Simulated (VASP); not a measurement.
# AlAs (F-43m) in VASP: a series of runs, part 2 of 2

VASP 6.6.1. Earlier steps stand in the parts before.

### 3 G0W0 quasiparticle levels, PBE

POSCAR reads:

```
AlAs
1.0
    0.0000000000      2.8304000000      2.8304000000
    2.8304000000      0.0000000000      2.8304000000
    2.8304000000      2.8304000000      0.0000000000
As Al
1 1
Direct
    0.7500000000      0.7500000000      0.7500000000
    0.0000000000      0.0000000000      0.0000000000
```

INCAR.step1 reads:

```
PREC = Accurate
ENCUT = 400
EDIFF = 1E-8
ISMEAR = 0
SIGMA = 0.01
LREAL = False
LASPH = True
NELM = 60
ALGO = Normal
LWAVE = True
LCHARG = False
GGA = PE
```

INCAR.step2 reads:

```
PREC = Accurate
ENCUT = 400
EDIFF = 1E-8
ISMEAR = 0
SIGMA = 0.01
LREAL = False
LASPH = True
NELM = 1
ALGO = Exact
LWAVE = True
LCHARG = False
GGA = PE
NBANDS = 58
LOPTICS = True
ISTART = 1
```

INCAR.step3 reads:

```
PREC = Accurate
ENCUT = 400
EDIFF = 1E-8
ISMEAR = 0
SIGMA = 0.01
LREAL = False
LASPH = True
ALGO = EVGW0
LWAVE = False
LCHARG = False
GGA = PE
NELMGW = 1
NBANDS = 58
ENCUTGW = 150
NOMEGA = 48
PRECFOCK = Fast
ISTART = 1
NBANDSGW = 12
```

KPOINTS reads:

```
regular mesh
0
Gamma
  3 3 3
```

Potentials or basis: VASP PAW PBE potentials, release 64 (As_GW, Al_GW).

Command:

```
$ cat potpaw_PBE.64/As_GW/POTCAR potpaw_PBE.64/Al_GW/POTCAR > POTCAR
$ cp INCAR.step1 INCAR
$ mpirun -np 1 vasp_std > vasp.out
$ cp INCAR.step2 INCAR
$ mpirun -np 1 vasp_std > vasp.out
$ cp INCAR.step3 INCAR
$ mpirun -np 1 vasp_std > vasp.out
```

OUTCAR:

```text
PREC = Accurate
   ENCUT = 400
   EDIFF = 1E-8
   ISMEAR = 0
   LREAL = False
   LASPH = True
   GGA = PE
   NELMGW = 1
   ENCUTGW = 150
   PRECFOCK = Fast
   ISTART = 1

 Found      4 irreducible k-points:

 Following reciprocal coordinates:
            Coordinates               Weight
  0.000000  0.000000  0.000000      1.000000
  0.333333  0.000000  0.000000      8.000000
  0.333333  0.333333  0.000000      6.000000
 -0.333333  0.333333  0.000000     12.000000
   k-points           NKPTS =      4   k-points in BZ     NKDIM =     27   number of bands    NBANDS=     58
   number of dos      NEDOS =    301   number of ions     NIONS =      2
   total plane-waves  NPLWV =  21952
   dimension x,y,z NGX =    28 NGY =   28 NGZ =   28
   dimension x,y,z NGXF=    56 NGYF=   56 NGZF=   56
   ions per type =               1   1
   NGX,Y,Z   is equivalent  to a cutoff of  11.63, 11.63, 11.63 a.u.
   NGXF,Y,Z  is equivalent  to a cutoff of  23.26, 23.26, 23.26 a.u.
 SYSTEM =  unknown system
   PREC   = accura    normal or accurate (medium, high low for compatibility)
   ISTART =      1    job   : 0-new  1-cont  2-samecut
   ICHARG =      0    charge: 1-file 2-atom 10-const
   ISPIN  =      1    spin polarized calculation?
   LNONCOLLINEAR =      F non collinear calculations
   LSORBIT =      F    spin-orbit coupling
   LASPH  =      T    aspherical Exc in radial PAW
   ENCUT  =  400.0 eV  29.40 Ry    5.42 a.u.   6.53  6.53  6.53*2*pi/ulx,y,z
   NELM   =     60;   NELMIN=  2; NELMDL=  0     # of ELM steps
   EDIFF  = 0.1E-07   stopping-criterion for ELM
   LREAL  =      F    real-space projection
   EDIFFG = 0.1E-06   stopping-criterion for IOM
   NSW    =      0    number of steps for IOM
   IBRION =     -1    ionic relax: 0-MD 1-quasi-New 2-CG
   NFREE  =      0    steps in history (QN), initial steepest desc. (CG)
   ISIF   =      0    stress and relaxation
   ISYM   =      3    0-nonsym 1-usesym 2-fastsym
   POTIM  = 0.5000    time-step for ionic-motion
   TEBEG  =    0.0;   TEEND  =   0.0 temperature during run
   PSTRESS=    0.0 pullay stress
   NELECT =       8.0000    total number of electrons
   NUPDOWN=      -1.0000    fix difference up-down
   EMIN   =  10.00;   EMAX   =-10.00  energy-range for DOS
   EFERMI =   0.00;   METHOD = LEGACY
   ISMEAR =     0;   SIGMA  =   0.01  broadening in eV -4-tet -1-fermi 0-gaus
   EFERMI_NEDOS =   21; number of points for ismear=-14 and -15
   IALGO  =     38    algorithm
   IMIX   =      4    mixing-type and parameters
     AMIX     =   0.40;   BMIX     =  1.00
     AMIX_MAG =   1.60;   BMIX_MAG =  1.00
  volume/ion in A,a.u.               =      22.67       153.02
  Fermi-wavevector in a.u.,A,eV,Ry     =   0.918150  1.735052 11.469706  0.843000
  Thomas-Fermi vector in A             =   2.043199
   LORBIT       =      0    0 simple, 1 ext, 2 COOP (PROOUT), +10 PAW based schemes
   GGA     = PE    functional components
   LHFCALC =     T    Hartree Fock is set to
   PRECFOCK=fast      Normal, Fast or Accurate (Low or Medium for compatibility)
   ENCUT4O =  -1.0   cutoff for four orbital integrals eV
   NKREDX  =     1    reduce k-point grid by
   NKREDY  =     1    reduce k-point grid by
   NKREDZ  =     1    reduce k-point grid by
   AEXX    =    1.0000 exact exchange contribution
   HFSCREEN=    0.0000 screening length (either q_TF or 0.3 A-1)
   HFSCREENC=   0.0000 screening length for correlation (either q_TF or 0.3 A-1)
   ENCUTFOCK=  -1.0 apply spherical cutoff to Coloumb kernel
   IVDW    =     0    specifies the selected vdW correction
   LEPSILON=     F    determine dielectric tensor
   LRPA    =     F    only Hartree local field effects (RPA)
   LRPAFORCE           =     F    calculate RPA forces
   ENCUTGW             = 150.0    cutoff for response function in eV
   ENCUTGWSOFT         = 120.0    soft cutoff for Coulomb kernel in GW response function in eV
   ENCUTLF             =  -1.0    cutoff for local field effects
   NELMGW              =     1    number of iterations in solving QP/BSE equation
   NELMHF              =     1    number of iterations in the inner HF iteration
   NKREDLFX            =     1    NKREDLFY  =   1   NKREDLFZ  =   1
 non-spin polarized calculation
 Gauss-broadening in eV      SIGMA  =   0.01
  energy-cutoff  :      400.00
  volume of cell :       45.35
 maximum number of plane-waves:       869
 NGX is ok and might be reduce to    28
  NGX = 16; NGY = 16; NGZ = 16
   NGX = 13   NGY = 13   NGZ = 13
 maximum number of plane-waves:       194

 QP shifts <psi_nk| G(iteration)W_0 |psi_nk>: iteration 1
 for sc-GW calculations column KS-energies equals QP-energies in previous step
 and V_xc(KS)=  KS-energies - (<T + V_ion + V_H > + <T+V_H+V_ion>^1  + <V_x>^1)

 k-point   1 :       0.0000    0.0000    0.0000
  band No.  KS-energies  QP-energies   sigma(KS)   V_xc(KS)     V^pw_x(r,r')   Z            occupation Imag(sigma)

      1      -8.3334      -8.8320     -11.5627     -10.8834     -17.8583       0.7339       2.0000       1.2548
      2       3.5353       3.1321     -11.8177     -11.2964     -13.6193       0.7735       2.0000       0.0667
      3       3.5353       3.1321     -11.8177     -11.2964     -13.6193       0.7735       2.0000       0.0667
      4       3.5353       3.1321     -11.8177     -11.2964     -13.6193       0.7735       2.0000       0.0667
      5       5.5670       6.1346      -9.1833      -9.9193      -5.1830       0.7711       0.0000      -0.0884
      6       7.7458       8.0460      -8.7317      -9.1274      -4.4303       0.7587       0.0000      -0.1114
      7       7.7458       8.0460      -8.7317      -9.1274      -4.4303       0.7587       0.0000      -0.1114
      8       7.7458       8.0460      -8.7317      -9.1274      -4.4303       0.7587       0.0000      -0.1114
      9      12.3652      12.3590      -7.4463      -7.4385      -2.1530       0.7912       0.0000      -0.3522
     10      12.4764      12.7882      -8.6577      -9.0742      -3.6485       0.7486       0.0000      -0.2119
     11      12.4764      12.7882      -8.6577      -9.0742      -3.6485       0.7486       0.0000      -0.2119
     12      14.9039      14.9187      -7.5454      -7.5649      -1.9594       0.7571       0.0000      -0.5375
[... 36 lines left out ...]
      1      -6.4706      -6.7707     -12.1726     -11.7393     -17.8755       0.6925       2.0000       0.8434
      2      -1.5715      -2.1367     -10.7521      -9.9713     -13.9439       0.7239       2.0000       0.2205
      3      -0.0238      -0.6063     -10.4358      -9.6572     -12.8616       0.7482       2.0000       0.1342
      4       1.9772       1.4806     -11.3036     -10.6485     -13.3800       0.7581       2.0000       0.0854
      5       6.0685       6.2335      -8.1311      -8.3441      -4.1209       0.7747       0.0000      -0.0887
      6       9.8458      10.1376      -9.0564      -9.4413      -4.5482       0.7581       0.0000      -0.1703
      7      10.7798      11.1136      -8.8674      -9.3164      -3.8466       0.7434       0.0000      -0.2362
      8      11.0999      11.4778      -9.0453      -9.5559      -3.9736       0.7401       0.0000      -0.2437
      9      11.4262      11.7336      -8.8542      -9.2666      -3.8188       0.7453       0.0000      -0.2410
     10      12.3726      12.5982      -8.5650      -8.8630      -3.5307       0.7569       0.0000      -0.2650
     11      17.8109      17.9082      -7.8899      -8.0194      -2.0344       0.7509       0.0000      -0.6921
     12      18.2422      18.3291      -8.0321      -8.1482      -2.0992       0.7491       0.0000      -0.7596
```

Wall time 12 s (1 thread of Intel Xeon 6975P-C (Granite Rapids), shared host); peak memory 0.24 GiB.

The run converged, but some of its settings lie outside the range that counts as converged, so its numbers aren't taken as properties of the crystal.

Results:

- Band gap on the k mesh, mean-field level: 1.92 eV, indirect (least direct gap 2.03 eV)
- Quasiparticle gap: 2.44 eV
- Least direct quasiparticle gap: 3.00 eV

Caveat: the k mesh is coarse (spacing up to 0.64 Å⁻¹), so the values aren't converged; bands, screening cutoff and mesh are small and nothing is extrapolated, so the quasiparticle values aren't converged; an odd mesh through Γ misses points on the zone boundary, where band edges often lie.

### 4 G0W0 quasiparticle levels, PBE

POSCAR is that of step 3.

INCAR.step1: that of step 3 with these lines changed.

```diff
@@ -1,3 +1,3 @@
 PREC = Accurate
-ENCUT = 400
+ENCUT = 520
 EDIFF = 1E-8
```

INCAR.step2: that of step 3 with these lines changed.

```diff
@@ -1,3 +1,3 @@
 PREC = Accurate
-ENCUT = 400
+ENCUT = 520
 EDIFF = 1E-8
```

INCAR.step3: that of step 3 with these lines changed.

```diff
@@ -1,3 +1,3 @@
 PREC = Accurate
-ENCUT = 400
+ENCUT = 520
 EDIFF = 1E-8
```

KPOINTS is that of step 3.

Potentials or basis: VASP PAW PBE potentials, release 64 (As_GW, Al_GW).

Command:

```
$ cat potpaw_PBE.64/As_GW/POTCAR potpaw_PBE.64/Al_GW/POTCAR > POTCAR
$ cp INCAR.step1 INCAR
$ mpirun -np 1 vasp_std > vasp.out
$ cp INCAR.step2 INCAR
$ mpirun -np 1 vasp_std > vasp.out
$ cp INCAR.step3 INCAR
$ mpirun -np 1 vasp_std > vasp.out
```

OUTCAR:

```text
PREC = Accurate
   ENCUT = 520
   EDIFF = 1E-8
   ISMEAR = 0
   LREAL = False
   LASPH = True
   GGA = PE
   NELMGW = 1
   ENCUTGW = 150
   PRECFOCK = Fast
   ISTART = 1

 Found      4 irreducible k-points:

 Following reciprocal coordinates:
            Coordinates               Weight
  0.000000  0.000000  0.000000      1.000000
  0.333333  0.000000  0.000000      8.000000
  0.333333  0.333333  0.000000      6.000000
 -0.333333  0.333333  0.000000     12.000000
   k-points           NKPTS =      4   k-points in BZ     NKDIM =     27   number of bands    NBANDS=     58
   number of dos      NEDOS =    301   number of ions     NIONS =      2
   total plane-waves  NPLWV =  27000
   dimension x,y,z NGX =    30 NGY =   30 NGZ =   30
   dimension x,y,z NGXF=    60 NGYF=   60 NGZF=   60
   ions per type =               1   1
   NGX,Y,Z   is equivalent  to a cutoff of  12.46, 12.46, 12.46 a.u.
   NGXF,Y,Z  is equivalent  to a cutoff of  24.92, 24.92, 24.92 a.u.
 SYSTEM =  unknown system
   PREC   = accura    normal or accurate (medium, high low for compatibility)
   ISTART =      1    job   : 0-new  1-cont  2-samecut
   ICHARG =      0    charge: 1-file 2-atom 10-const
[... 54 lines left out ...]
  energy-cutoff  :      520.00
  volume of cell :       45.35
 maximum number of plane-waves:      1243
 NGX is ok and might be reduce to    30
  NGX = 18; NGY = 18; NGZ = 18
   NGX = 15   NGY = 15   NGZ = 15
 maximum number of plane-waves:       194
 NGX is ok and might be reduce to    18

 QP shifts <psi_nk| G(iteration)W_0 |psi_nk>: iteration 1
 for sc-GW calculations column KS-energies equals QP-energies in previous step
 and V_xc(KS)=  KS-energies - (<T + V_ion + V_H > + <T+V_H+V_ion>^1  + <V_x>^1)

 k-point   1 :       0.0000    0.0000    0.0000
  band No.  KS-energies  QP-energies   sigma(KS)   V_xc(KS)     V^pw_x(r,r')   Z            occupation Imag(sigma)

      1      -8.3334      -8.8320     -11.5624     -10.8835     -17.8587       0.7342       2.0000       1.2549
      2       3.5352       3.1320     -11.8177     -11.2964     -13.6196       0.7734       2.0000       0.0667
      3       3.5352       3.1320     -11.8177     -11.2964     -13.6196       0.7734       2.0000       0.0667
      4       3.5352       3.1320     -11.8177     -11.2964     -13.6196       0.7734       2.0000       0.0667
      5       5.5668       6.1346      -9.1835      -9.9197      -5.1833       0.7712       0.0000      -0.0885
      6       7.7456       8.0460      -8.7318      -9.1276      -4.4305       0.7588       0.0000      -0.1116
      7       7.7456       8.0460      -8.7318      -9.1276      -4.4305       0.7588       0.0000      -0.1116
      8       7.7456       8.0460      -8.7318      -9.1276      -4.4305       0.7588       0.0000      -0.1116
      9      12.3650      12.3589      -7.4463      -7.4387      -2.1530       0.7912       0.0000      -0.3523
     10      12.4761      12.7881      -8.6577      -9.0745      -3.6484       0.7486       0.0000      -0.2119
     11      12.4761      12.7881      -8.6577      -9.0745      -3.6484       0.7486       0.0000      -0.2119
     12      14.9038      14.9174      -7.5470      -7.5651      -1.9594       0.7561       0.0000      -0.5436
[... 36 lines left out ...]
      1      -6.4706      -6.7737     -12.1725     -11.7393     -17.8760       0.6996       2.0000       0.8432
      2      -1.5718      -2.1367     -10.7520      -9.9716     -13.9443       0.7240       2.0000       0.2204
      3      -0.0239      -0.6064     -10.4358      -9.6572     -12.8619       0.7483       2.0000       0.1340
      4       1.9771       1.4821     -11.3035     -10.6485     -13.3803       0.7558       2.0000       0.0852
      5       6.0684       6.2335      -8.1312      -8.3442      -4.1211       0.7747       0.0000      -0.0888
      6       9.8456      10.1369      -9.0569      -9.4415      -4.5483       0.7575       0.0000      -0.1703
      7      10.7796      11.1133      -8.8678      -9.3166      -3.8467       0.7435       0.0000      -0.2363
      8      11.0997      11.4776      -9.0455      -9.5561      -3.9735       0.7401       0.0000      -0.2439
      9      11.4260      11.7333      -8.8546      -9.2669      -3.8192       0.7453       0.0000      -0.2411
     10      12.3724      12.5982      -8.5652      -8.8635      -3.5307       0.7569       0.0000      -0.2651
     11      17.8103      17.9080      -7.8900      -8.0202      -2.0343       0.7507       0.0000      -0.6921
     12      18.2420      18.3289      -8.0325      -8.1484      -2.0993       0.7491       0.0000      -0.7596
```

Run time: 20 s. Hardware: 1 thread of Intel Xeon 6975P-C (Granite Rapids), shared host; peak memory 0.32 GiB.

These settings aren't checked as converged: the numbers below hold their error.

What came out:

* Band gap on the k mesh, mean-field level: 1.92 eV, indirect (least direct gap 2.03 eV)
* Quasiparticle gap: 2.44 eV
* Least direct quasiparticle gap: 3.00 eV

Caveat: the k mesh is coarse (spacing up to 0.64 Å⁻¹), so the values aren't converged; bands, screening cutoff and mesh are small and nothing is extrapolated, so the quasiparticle values aren't converged; an odd mesh through Γ misses points on the zone boundary, where band edges often lie.

### 5 For comparison

An earlier run on the cell as given: functional PBE; potentials or basis VASP PAW PBE potentials, release 64 (As, Al); cutoff 520 eV; k mesh 8 × 8 × 8; occupations fermi-dirac, width 0.05 eV; no spin polarisation.

- Pressure: 2.8 GPa
- Band gap on the k mesh: 1.43 eV, indirect (least direct gap 2.06 eV)
